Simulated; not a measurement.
# Ca3BiN (Pm-3m): reference runs

Aim: a first look at Ca3BiN with PBE, on the cell as given and on a disturbed one.

All numbers are computed with an electronic-structure code; they aren't measurements. Logs are shortened: lines on timing, memory, paths and dates and some standing lists are left out, and cuts for length are marked.

### 1 Starting point

It takes space group Pm-3m (No. 221, cubic). Conventional cell: a = 4.888 Å, b = 4.888 Å, c = 4.888 Å, α = 90.00°, β = 90.00°, γ = 90.00°. Around Bi (site symmetry m-3m) lie 12 Ca at 3.46 Å. Ca (site symmetry 4/mmm) is surrounded by 2 N at 2.44 Å. N (site symmetry m-3m) has 6 Ca at 2.44 Å as nearest neighbours.

### 2 Single point, PBE

Contents of input.yaml:

```yaml
crystal:
  lattice:
    - [4.8884, 0.0, 0.0]
    - [0.0, 4.8884, 0.0]
    - [0.0, 0.0, 4.8884]
  atoms:
    - { symbol: Bi, position: [0.0, 0.0, 0.0] }
    - { symbol: Ca, position: [0.5, 0.5, 0.0] }
    - { symbol: Ca, position: [0.5, 0.0, 0.5] }
    - { symbol: Ca, position: [0.0, 0.5, 0.5] }
    - { symbol: "N", position: [0.5, 0.5, 0.5] }
hamiltonian:
  xc: pbe
  pseudopotentials: { kind: paw }
kpoints:
  mp_grid: { grid: [6, 6, 6] }
scf:
  occupations: { method: fermi_dirac, width: 0.05 }
output:
  forces: true
  stress: true
  eigenvalues: true
```

Potentials or basis: built-in PAW.

Command:

```sh
$ dft run input.yaml --threads 2 --pin off --max-ram 5120MiB --backend cpu --events-out ev --progress --plain --runs-dir out
```

The program printed:

```text
Warning: RAYON_NUM_THREADS=2 ignored (pool sized by the plan → 2); use --threads N
Engine: dft, x86_64-unknown-linux-gnu
Pseudopotentials: kind: paw
Pseudopotential: Bi, paw, valence charge 15, recommended cutoff 420 eV (normal), Bi.paw
Pseudopotential: Ca, paw, valence charge 10, recommended cutoff 420 eV (normal), Ca.paw
Pseudopotential: N, paw, valence charge 5, recommended cutoff 420 eV (normal), N.paw
Functional definition: PBE
  parameter kappa = 0.804
  parameter beta = 0.06672455060314922
  exchange = pbe_x(kappa = kappa, mu = beta*pi^2/3)
  correlation = pbe_c(beta = beta)
Crystal: 5 atoms, lattice volume = 116.815 Å³
Basis set: ecut = 420 eV, 2301 PW (Γ), exchange–correlation on 72×72×72 points (8 copies of the dense FFT grid, shifted against one another)
Bands: 30, of which v1, the nominal top of the filled ones, is band 25 counted from 1 (24 counted from 0)
Symmetry: 48 space group operations
Space group: Pm-3m (ITA 221), of the structure as read, at distance tolerance 4.9e-5 Å
k-points: 20 of 216
Non-local potential: Bi, projectors of the file, l = 0: 2, l = 1: 2, l = 2: 2, l = 3: 2
Non-local potential: Ca, projectors of the file, l = 0: 3, l = 1: 2, l = 2: 2
Non-local potential: N, projectors of the file, l = 0: 2, l = 1: 2, l = 2: 1
PAW form: soft (Blöchl's): semilocal exchange-correlation on the pseudo side does not see the compensation charge
PAW one-centre angular grid: Bi, 590 points (default); XC on 64 Gauss nodes
PAW one-centre angular grid: Ca, 110 points (default); XC on 64 Gauss nodes
PAW one-centre angular grid: N, 110 points (default); XC on 64 Gauss nodes
Initial density: superposition of atomic densities (neutral atoms: chi_scale 0, normalization atom), corrected by the library's trained network
Initial wavefunctions: pseudopotential atomic-orbital guess
Functional: x = pbe(κ = 0.804, μ = 0.2195149727645171), c = pbe(β = 0.06672455060314922)
SCF iter   1: F=—  HF=-18236.249677 eV  |F-HF|=—  |Δ(HF+E_count)|=         —  Δρ=1.09e-3  dr2=2.51e-3  ethr=1.77e-3  ⟨swp⟩=9.1  Hψ=2960  notcnv=0
preconditioner: auto → Resta (q_TF=auto, 2.368 Å⁻¹)  ε∞=2.7  [insulator: Δε(μ)=0.367 eV  Ē_g=17.700 eV  σ=0.050 eV  W_gap=0.95  n_scr=26 (ndim 8)  ℏωp=22.8 eV  f_vac=0.000  D(μ)=0.02/eV (n_scr^D=0)  ε∞_Penn≈2.7]
SCF iter   2: F=—  HF=-18236.251306 eV  |F-HF|=—  |Δ(HF+E_count)|=   1.63e-3  Δρ=1.03e-3  dr2=1.76e-3  ethr=5.02e-6  ⟨swp⟩=3.1  Hψ=1311  notcnv=0  defer=2
SCF iter   3: F=—  HF=-18236.251125 eV  |F-HF|=—  |Δ(HF+E_count)|=   1.82e-4  Δρ=5.44e-4  dr2=4.56e-4  ethr=3.53e-6  ⟨swp⟩=2.0  Hψ=742  notcnv=0  defer=5
SCF iter   4: F=—  HF=-18236.251103 eV  |F-HF|=—  |Δ(HF+E_count)|=   2.12e-5  Δρ=2.35e-4  dr2=7.92e-5  ethr=9.12e-7  ⟨swp⟩=2.0  Hψ=714  notcnv=0  defer=5
SCF iter   5: F=—  HF=-18236.251331 eV  |F-HF|=—  |Δ(HF+E_count)|=   2.27e-4  Δρ=5.50e-5  dr2=5.79e-6  ethr=1.58e-7  ⟨swp⟩=2.0  Hψ=747  notcnv=0  defer=5
SCF iter   6: F=—  HF=-18236.251330 eV  |F-HF|=—  |Δ(HF+E_count)|=   2.41e-7  Δρ=1.43e-5  dr2=3.27e-7  ethr=1.16e-8  ⟨swp⟩=2.0  Hψ=1030  notcnv=0  defer=5
SCF iter   7: F=-18236.251330 eV  HF=-18236.251330 eV  |F-HF|=3.60e-9  |Δ(HF+E_count)|=   2.63e-9  Δρ=2.89e-6  dr2=1.22e-8  ethr=2.00e-10  ⟨swp⟩=8.4  Hψ=2486  notcnv=0
SCF 1 converged in 7 iterations: F = -18236.251330 eV  dr2 = 1.22e-8
SCF converged after 7 iterations
Free energy (F): -18236.251330 eV
Harris-Foulkes:  -18236.251330 eV  (|F-HF|=3.60e-9)
Internal energy: -18236.251066 eV  (E = F + TS)
E sigma→0 (E₀):  -18236.251198 eV
Entropy (-TS):   -0.000264 eV (-0.053 meV/atom)
Fermi energy:    9.363628 eV
--- Per-component energies (eV) ---
  E_band       = -459.471733
  E_kinetic    = 1271.078279
  E_local      = -3722.253681  (includes V_loc(G=0)·N_el)
  E_nonlocal   = 793.784490
  E_hartree    = 1217.192009
  E_xc         = -625.150553
  E_vxc        = -737.357094  (∫ρ·V_xc dr)
  E_paw        = -13366.020861  (= ΣΔE_a)
  E_vpaw       = -499.106183  (= ΣTr[D̂ρ^β])
  E_aug_tail   = -0.000368  (compensation charges beyond the density's cutoff)
  E_ewald      = -3804.880381
  E_smearing   = -0.000264  (= −TS)
  E_closure    = 0.000000  (closes the sum)
  Σ components = -18236.251330   (vs F -18236.251330, Δ=0.00e0)
--- Forces (eV/Å), atoms counted from 1 ---
  atom   1  Bi    -0.00000000     0.00000000     0.00000000
  atom   2  Ca     0.00000000    -0.00000000     0.00000000
  atom   3  Ca     0.00000000    -0.00000000    -0.00000000
  atom   4  Ca     0.00000000    -0.00000000    -0.00000000
  atom   5  N      0.00000000    -0.00000000    -0.00000000
  max |Σ_I F_I| component: 3.50e-29 eV/Å
--- Stress (GPa, compression-positive) ---
        0.793507       0.000000       0.000000
       -0.000000       0.793507       0.000000
        0.000000       0.000000       0.793507
  P = ⅓ Tr σ = 0.7935 GPa (7.935 kbar)
--- Band table (eV; the first three rows and the last of 20) ---
  k-point 0: bands = ["-31.3897", "-31.3172", "-31.3172", "-12.7519", "-12.7519", "-12.7519", "-12.7468", "-12.7468", "-12.6046", "-12.6046", "-12.6046", "-12.4665", "-12.4665", "-12.4665", "-12.1587", "-12.1587", "-12.1587", "-3.1699", "-1.3047", "7.6575", "7.6575", "7.6575", "9.1675", "9.1675", "9.1675", "9.5422", "9.5422", "10.1569", "10.6913", "10.6913"]
  k-point 1: bands = ["-31.3854", "-31.3214", "-31.3172", "-12.7708", "-12.7708", "-12.7569", "-12.7519", "-12.7460", "-12.5929", "-12.5805", "-12.5805", "-12.4638", "-12.4638", "-12.4578", "-12.1860", "-12.1662", "-12.1662", "-3.0894", "-1.2516", "7.0669", "7.6677", "7.6677", "8.1876", "8.7926", "8.7926", "9.7348", "10.0011", "10.7854", "11.2595", "11.2595"]
  k-point 2: bands = ["-31.3743", "-31.3323", "-31.3170", "-12.7997", "-12.7997", "-12.7756", "-12.7518", "-12.7443", "-12.5638", "-12.5337", "-12.5337", "-12.4654", "-12.4654", "-12.4418", "-12.2462", "-12.1815", "-12.1815", "-2.9215", "-1.1415", "6.1993", "7.3511", "7.7291", "7.7291", "8.2719", "8.2719", "10.2259", "10.6324", "11.0280", "12.2589", "12.2886"]
  k-point 19: bands = ["-31.3406", "-31.3406", "-31.3406", "-12.7531", "-12.7531", "-12.7531", "-12.7401", "-12.7401", "-12.6755", "-12.6478", "-12.6478", "-12.6478", "-12.3600", "-12.3600", "-12.3600", "-12.0660", "-12.0660", "-2.2370", "-0.9429", "6.4582", "6.4582", "6.4582", "7.0709", "7.0709", "7.0709", "11.1730", "11.1730", "11.1730", "12.4281", "12.4721"]
```

Wall time 3.3 s (2 threads of Intel Xeon at 2.70GHz, shared host); peak memory 0.42 GiB.

What came out:

| Property | Result |
| --- | --- |
| Free energy | -18236.2513 eV |
| Pressure | 0.8 GPa |
| Band gap on the k mesh | 0.37 eV, direct |

Caveat: spin-orbit coupling is left out, which as a rule narrows the gap of such compounds by several tenths of an eV. Expect the measured gap to be larger: semilocal functionals such as PBE lack the derivative discontinuity.

### 3 Single point, PBE (atoms moved at random, drawn with an rms of 0.05 Å)

Contents of input.yaml:

```yaml
crystal:
  lattice:
    - [4.8884, 0.0, 0.0]
    - [0.0, 4.8884, 0.0]
    - [0.0, 0.0, 4.8884]
  atoms:
    - { symbol: Bi, position: [-0.004693, 0.010194, 0.004621] }
    - { symbol: Ca, position: [0.500018, 0.500018, -0.008878] }
    - { symbol: Ca, position: [0.489462, -0.001548, 0.5079] }
    - { symbol: Ca, position: [-0.000415, 0.490606, 0.497459] }
    - { symbol: "N", position: [0.499867, 0.498454, 0.504249] }
hamiltonian:
  xc: pbe
  pseudopotentials: { kind: paw }
kpoints:
  mp_grid: { grid: [6, 6, 6] }
scf:
  occupations: { method: fermi_dirac, width: 0.05 }
output:
  forces: true
  stress: true
  eigenvalues: true
```

Potentials or basis: built-in PAW.

Command:

```sh
$ dft run input.yaml --threads 2 --pin off --max-ram 5120MiB --backend cpu --events-out ev --progress --plain --runs-dir out
```

It took 18 s on 2 threads of Intel Xeon at 2.70GHz, shared host; peak memory 0.58 GiB.

Results (log left out):

```
Free energy            : -18236.2248 eV
Pressure               : 0.9 GPa
Largest force          : 0.356 eV/Å
Band gap on the k mesh : 0.40 eV, direct
```

Forces in eV/Å, atoms in the order of the input:
```
Bi   0.025 -0.211 -0.045
Ca  -0.004  0.040  0.353
Ca   0.166 -0.048 -0.194
Ca  -0.113  0.193 -0.025
N   -0.074  0.025 -0.089
```

Stress tensor (GPa, compression positive):
```
 0.79 -0.03  0.02
-0.03  0.88  0.04
 0.02  0.04  1.01
```

Levels at points of the mesh, in eV from the valence-band top:
| k point | band 23 | band 24 | band 25 | band 26 | band 27 | band 28 |
| --- | --- | --- | --- | --- | --- | --- |
| (0.00, 0.00, 0.00) | -0.04 | 0.00 | 0.00 | 0.40 | 0.45 | 1.01 |
| (0.00, 0.00, -0.50) | -1.26 | -1.21 | -1.21 | 1.43 | 2.01 | 2.05 |
| (0.00, -0.50, 0.00) | -1.28 | -1.20 | -1.19 | 1.43 | 2.01 | 2.06 |
| (0.00, -0.50, -0.50) | -1.54 | -1.44 | -1.40 | 2.10 | 2.70 | 2.71 |
| (-0.50, 0.00, 0.00) | -1.27 | -1.20 | -1.19 | 1.43 | 2.01 | 2.06 |
| (-0.50, 0.00, -0.50) | -1.54 | -1.44 | -1.39 | 2.11 | 2.69 | 2.70 |
| (-0.50, -0.50, 0.00) | -1.55 | -1.43 | -1.40 | 2.10 | 2.72 | 2.72 |
| (-0.50, -0.50, -0.50) | -2.08 | -2.08 | -2.07 | 2.02 | 2.02 | 2.03 |

Caveat: spin-orbit coupling is left out, which as a rule narrows the gap of such compounds by several tenths of an eV. A k mesh can miss the band edges.
